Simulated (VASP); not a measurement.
# Zn8Cl15 (a cell with a defect) in VASP: notebook, part 2 of 2

VASP 6.6.1. The steps go on from the part before.

## 3. Single point, PBE (atoms taken out, then relaxed in part)

Input file INCAR:

```
PREC = Accurate
ENCUT = 400
EDIFF = 1E-6
ISMEAR = 0
SIGMA = 0.05
LREAL = F
LASPH = T
NELM = 120
ALGO = Normal
ISIF = 2
LWAVE = F
LCHARG = F
GGA = PE
NELECT = 200.0
NBANDS = 118
GGA_COMPAT = F
```

Input file KPOINTS:

```
regular mesh
0
Gamma
  2 2 2
```

Input file POSCAR:

```
Zn8Cl15
1.0
    5.8527458392     -5.8527458392      0.0000000000
   -5.8527458392     -5.8527458392      0.0000000000
    0.0000000000      0.0000000000    -10.1037666094
Zn Cl
8 15
Direct
    0.0261443721      0.5715270034      0.5467543521
    0.4899735093      0.5051199551     -0.0078952581
    0.4998426891     -0.0074252904      0.5016824692
    0.0105410930      0.0007757091     -0.0023348347
    0.6784729966      0.2238556279      0.2032456479
    0.2492242909      0.2394589070      0.7523348347
    0.2574252904      0.7501573109      0.2483175308
    0.7448800449      0.7600264907      0.7578952581
    0.4816993062      0.2669015857      0.8746450532
    0.4862621950      0.7637378050      0.3750000000
    0.9830984143      0.7683006938      0.8753549468
    0.7265613835      0.4655599955      0.1163471901
    0.2571580058      0.4699647806      0.6165622899
    0.2350167411      0.9860614615      0.1294477219
    0.7319539897      0.9841591118      0.6254821020
    0.0174538827      0.2325461173      0.8750000000
    0.5188634423      0.2313273690      0.3800142995
    0.5110180330      0.7389819670      0.8750000000
    0.0186726310      0.7311365577      0.3699857005
    0.2639385385      0.0149832589      0.6205522781
    0.7800352194     -0.0071580058      0.1334377101
    0.7844400045      0.5234386165      0.6336528099
    0.2658408882      0.5180460103      0.1245178980
```

Potentials or basis: VASP PAW PBE potentials, release 64 (Zn, Cl).

The run is started by

```
> cat potpaw_PBE.64/Zn/POTCAR potpaw_PBE.64/Cl/POTCAR > POTCAR
> mpirun -np 1 vasp_std > vasp.out
```

OUTCAR:

```text
PREC = Accurate
   ENCUT = 400
   EDIFF = 1E-6
   ISMEAR = 0
   LREAL = F
   LASPH = T
   NELM = 120
   ISIF = 2
   GGA = PE
   NELECT = 200.0

 ion  position               nearest neighbor table
   1  0.026  0.572  0.547-  13 2.20  22 2.22  19 2.22
   2  0.490  0.505  0.992-  18 2.28  23 2.29   9 2.30  12 2.35
   3  0.500  0.993  0.502-  10 2.29  15 2.29  20 2.30  17 2.33
   4  0.011  0.001  0.998-  16 2.28  14 2.29  11 2.30  21 2.35
   5  0.678  0.224  0.203-  21 2.20  12 2.22  17 2.22
   6  0.249  0.239  0.752-  16 2.28  20 2.29   9 2.30  13 2.35
   7  0.257  0.750  0.248-  10 2.29  23 2.29  14 2.30  19 2.33
   8  0.745  0.760  0.758-  18 2.28  15 2.29  11 2.30  22 2.35
   9  0.482  0.267  0.875-   6 2.30   2 2.30
  10  0.486  0.764  0.375-   3 2.29   7 2.29
  11  0.983  0.768  0.875-   4 2.30   8 2.30
  12  0.727  0.466  0.116-   5 2.22   2 2.35
  13  0.257  0.470  0.617-   1 2.20   6 2.35
  14  0.235  0.986  0.129-   4 2.29   7 2.30
  15  0.732  0.984  0.625-   8 2.29   3 2.29
  16  0.017  0.233  0.875-   4 2.28   6 2.28
  17  0.519  0.231  0.380-   5 2.22   3 2.33
  18  0.511  0.739  0.875-   2 2.28   8 2.28
  19  0.019  0.731  0.370-   1 2.22   7 2.33
  20  0.264  0.015  0.621-   6 2.29   3 2.30
  21  0.780  0.993  0.133-   5 2.20   4 2.35
  22  0.784  0.523  0.634-   1 2.22   8 2.35
  23  0.266  0.518  0.125-   2 2.29   7 2.29

  LATTYP: Found a simple tetragonal cell.
 ALAT       =     8.2770325429
 C/A-ratio  =     1.2206991524

  Lattice vectors:

 A1 = (   5.8527458392,  -5.8527458392,   0.0000000000)
 A2 = (  -5.8527458392,  -5.8527458392,   0.0000000000)
 A3 = (   0.0000000000,   0.0000000000, -10.1037666094)

Analysis of symmetry for initial positions (statically):
=====================================================================
 Subroutine PRICEL returns:
 Original cell was already a primitive cell.

 Routine SETGRP: Setting up the symmetry group for a
 simple tetragonal supercell.

 Subroutine GETGRP returns: Found  2 space group operations
 (whereof  1 operations were pure point group operations)
 out of a pool of 16 trial point group operations.

The static configuration has the point symmetry C_1 .
 The point group associated with its full space group is C_2 .

Analysis of symmetry for dynamics (positions and initial velocities):
=====================================================================
 Subroutine PRICEL returns:
 Original cell was already a primitive cell.

 Routine SETGRP: Setting up the symmetry group for a
 simple tetragonal supercell.

 Subroutine GETGRP returns: Found  2 space group operations
 (whereof  1 operations were pure point group operations)
 out of a pool of 16 trial point group operations.

The dynamic configuration has the point symmetry C_1 .
 The point group associated with its full space group is C_2 .

 Subroutine INISYM returns: Found  2 space group operations
 (whereof  1 operations are pure point group operations),
 and found     1 'primitive' translations

[... 90 lines left out ...]

 Following reciprocal coordinates:
            Coordinates               Weight
  0.000000  0.000000  0.000000      1.000000
  0.500000  0.000000  0.000000      2.000000
  0.500000  0.500000  0.000000      1.000000
  0.000000  0.000000  0.500000      1.000000
  0.500000  0.000000  0.500000      2.000000
  0.500000  0.500000  0.500000      1.000000
   k-points           NKPTS =      6   k-points in BZ     NKDIM =      6   number of bands    NBANDS=    118
   number of dos      NEDOS =    301   number of ions     NIONS =     23
   total plane-waves  NPLWV = 204120
   dimension x,y,z NGX =    54 NGY =   54 NGZ =   70
   dimension x,y,z NGXF=   108 NGYF=  108 NGZF=  140
   ions per type =               8  15
   NGX,Y,Z   is equivalent  to a cutoff of  10.85, 10.85, 11.52 a.u.
   NGXF,Y,Z  is equivalent  to a cutoff of  21.69, 21.69, 23.04 a.u.
 SYSTEM =  unknown system
   PREC   = accura    normal or accurate (medium, high low for compatibility)
   ISTART =      0    job   : 0-new  1-cont  2-samecut
   ICHARG =      2    charge: 1-file 2-atom 10-const
   ISPIN  =      1    spin polarized calculation?
   LNONCOLLINEAR =      F non collinear calculations
   LSORBIT =      F    spin-orbit coupling
   LASPH  =      T    aspherical Exc in radial PAW
   ENCUT  =  400.0 eV  29.40 Ry    5.42 a.u.  13.50 13.50 16.48*2*pi/ulx,y,z
   NELM   =    120;   NELMIN=  2; NELMDL= -5     # of ELM steps
   EDIFF  = 0.1E-05   stopping-criterion for ELM
   LREAL  =      F    real-space projection
   EDIFFG = 0.1E-04   stopping-criterion for IOM
   NSW    =      0    number of steps for IOM
   IBRION =     -1    ionic relax: 0-MD 1-quasi-New 2-CG
   NFREE  =      0    steps in history (QN), initial steepest desc. (CG)
   ISIF   =      2    stress and relaxation
   ISYM   =      2    0-nonsym 1-usesym 2-fastsym
   POTIM  = 0.5000    time-step for ionic-motion
   TEBEG  =    0.0;   TEEND  =   0.0 temperature during run
   PSTRESS=    0.0 pullay stress
   NELECT =     200.0000    total number of electrons
   NUPDOWN=      -1.0000    fix difference up-down
   EMIN   =  10.00;   EMAX   =-10.00  energy-range for DOS
   EFERMI =   0.00;   METHOD = LEGACY
   ISMEAR =     0;   SIGMA  =   0.05  broadening in eV -4-tet -1-fermi 0-gaus
   EFERMI_NEDOS =   21; number of points for ismear=-14 and -15
   IALGO  =     38    algorithm
   IMIX   =      4    mixing-type and parameters
     AMIX     =   0.40;   BMIX     =  1.00
     AMIX_MAG =   1.60;   BMIX_MAG =  1.00
  volume/ion in A,a.u.               =      30.10       203.10
  Fermi-wavevector in a.u.,A,eV,Ry     =   1.082282  2.045217 15.936985  1.171335
  Thomas-Fermi vector in A             =   2.218320
   LORBIT       =      0    0 simple, 1 ext, 2 COOP (PROOUT), +10 PAW based schemes
   GGA     = PE    functional components
   LHFCALC =     F    Hartree Fock is set to
   AEXX    =    0.0000 exact exchange contribution
   IVDW    =     0    specifies the selected vdW correction
   LEPSILON=     F    determine dielectric tensor
   LRPA    =     F    only Hartree local field effects (RPA)
 non-spin polarized calculation
 Gauss-broadening in eV      SIGMA  =   0.05
  energy-cutoff  :      400.00
  volume of cell :      692.20
 maximum number of plane-waves:     12649
 NGX is ok and might be reduce to    54
   NGX = 27   NGY = 27   NGZ = 33

 number of electron     200.0000030 magnetization

 Free energy of the ion-electron system (eV)
  ---------------------------------------------------
  ext. energy  EPLUGINS =         0.00000000
  ---------------------------------------------------
  free energy    TOTEN  =       -62.01404107 eV

  energy without entropy =      -62.01404107  energy(sigma->0) =      -62.01404107

 E-fermi :  -1.9738     XC(G=0):  -7.3291

 val. band max:       -2.2251061004   @ k =   0.0000   0.0000   0.0000
 cond. band min:       1.7372483946   @ k =   0.0000   0.0000   0.0000
 fundamental gap:      3.9623544950
 Fermi energy:        -1.9738269886

 k-point     1 :       0.0000    0.0000    0.0000
  band No.  band energies     occupation
      1     -15.9103      2.00000
      2     -15.7655      2.00000
      3     -15.6502      2.00000
      4     -15.6309      2.00000
      5     -15.6011      2.00000
      6     -15.5961      2.00000
[... 679 lines left out ...]
    111       5.1197      0.00000
    112       5.2999      0.00000
 [bands above 112 left out]

------------------------ aborting loop because EDIFF is reached ----------------------------------------

  FORCE on cell =-STRESS in cart. coord.  units (eV):
  Direction    XX          YY          ZZ          XY          YZ          ZX
  --------------------------------------------------------------------------------------
  -------------------------------------------------------------------------------------
  Total       -5.3713067     -5.4013091     -5.3670028      0.0000000      0.0246410      0.0000000
  in kB      -12.4324839    -12.5019276    -12.4225219      0.0000000      0.0570343      0.0000000
  external PRESSURE =     -12.4523111 kB  Pullay stress =       0.0000000 kB

 VOLUME and BASIS-vectors are now :
 -----------------------------------------------------------------------------
  energy-cutoff  :      400.00
  volume of cell :      692.20
      direct lattice vectors                 reciprocal lattice vectors
     5.852745839 -5.852745839  0.000000000     0.085429987 -0.085429987  0.000000000
    -5.852745839 -5.852745839  0.000000000    -0.085429987 -0.085429987  0.000000000
     0.000000000  0.000000000-10.103766609     0.000000000  0.000000000 -0.098972991

 POSITION                                       TOTAL-FORCE (eV/Angst)
 -----------------------------------------------------------------------------------
     -3.19199     -3.49802     -5.52428        -0.002636      0.004740     -0.009130
     -0.08865     -5.82403    -10.02399         0.007953     -0.000988     -0.010454
     -2.88384     -8.73474     -5.06888         0.010763      0.016009     -0.007849
      0.05715     -0.06623    -10.08018         0.003697      0.011213      0.015376
      2.66076     -5.28110     -2.05355        -0.002636     -0.004740      0.009130
      0.05715     -2.86014     -7.60142         0.003697     -0.011213     -0.015376
[... 15 lines left out ...]
      1.52757     -7.65468     -6.40228        -0.002821      0.013758     -0.001025
     -1.47609     -4.58789     -1.25810        -0.000909      0.020878     -0.003442
 -----------------------------------------------------------------------------------
    total drift:                                0.001320      0.000000      0.000000

  FREE ENERGIE OF THE ION-ELECTRON SYSTEM (eV)
  ---------------------------------------------------
  free  energy   TOTEN  =       -62.0140410704 eV

  energy  without entropy=      -62.0140410704  energy(sigma->0) =      -62.01404107
```

Run time: 12 min. Hardware: 1 thread of Intel Xeon 8259CL, shared host; peak memory 0.6 GiB.

Results:

- Free energy: -62.0140 eV
- Largest force: 0.030 eV/Å

Forces in eV/Å, atoms in the order of the input:
```
Zn  -0.003  0.005 -0.009
Zn   0.008 -0.001 -0.010
Zn   0.011  0.016 -0.008
Zn   0.004  0.011  0.015
Zn  -0.003 -0.005  0.009
Zn   0.004 -0.011 -0.015
Zn   0.011 -0.016  0.008
Zn   0.008  0.001  0.010
Cl   0.011  0.009  0.008
Cl   0.010  0.000  0.000
Cl   0.011 -0.009 -0.008
Cl  -0.003 -0.014  0.001
Cl   0.006 -0.019  0.006
Cl   0.009 -0.028 -0.005
Cl  -0.001 -0.021  0.003
Cl  -0.018  0.000  0.000
Cl  -0.027 -0.004  0.000
Cl  -0.021  0.000  0.000
Cl  -0.027  0.004  0.000
Cl   0.009  0.028  0.005
Cl   0.006  0.019 -0.006
Cl  -0.003  0.014 -0.001
Cl  -0.001  0.021 -0.003
```

Levels at points of the mesh, in eV from the Fermi level:
| k point | band 98 | band 99 | band 100 | band 101 | band 102 | band 103 |
| --- | --- | --- | --- | --- | --- | --- |
| (0.00, 0.00, 0.00) | -0.35 | -0.34 | -0.25 | 3.71 | 4.94 | 5.09 |
| (0.50, 0.00, 0.00) | -0.45 | -0.41 | -0.38 | 4.42 | 4.45 | 5.11 |
| (0.50, 0.50, 0.00) | -0.43 | -0.43 | -0.38 | 4.61 | 4.81 | 5.04 |
| (0.00, 0.00, 0.50) | -0.46 | -0.42 | -0.42 | 4.31 | 4.32 | 5.02 |
| (0.50, 0.00, 0.50) | -0.39 | -0.37 | -0.32 | 4.54 | 4.61 | 4.91 |
| (0.50, 0.50, 0.50) | -0.44 | -0.43 | -0.42 | 4.74 | 4.77 | 5.11 |

Caveat: the cell carries a net charge on a neutralising background, which shifts energy and pressure; the cell differs from its parent crystal (atoms taken out, then relaxed in part); the cell is charged against a uniform background, so pressure and absolute levels hang on convention.
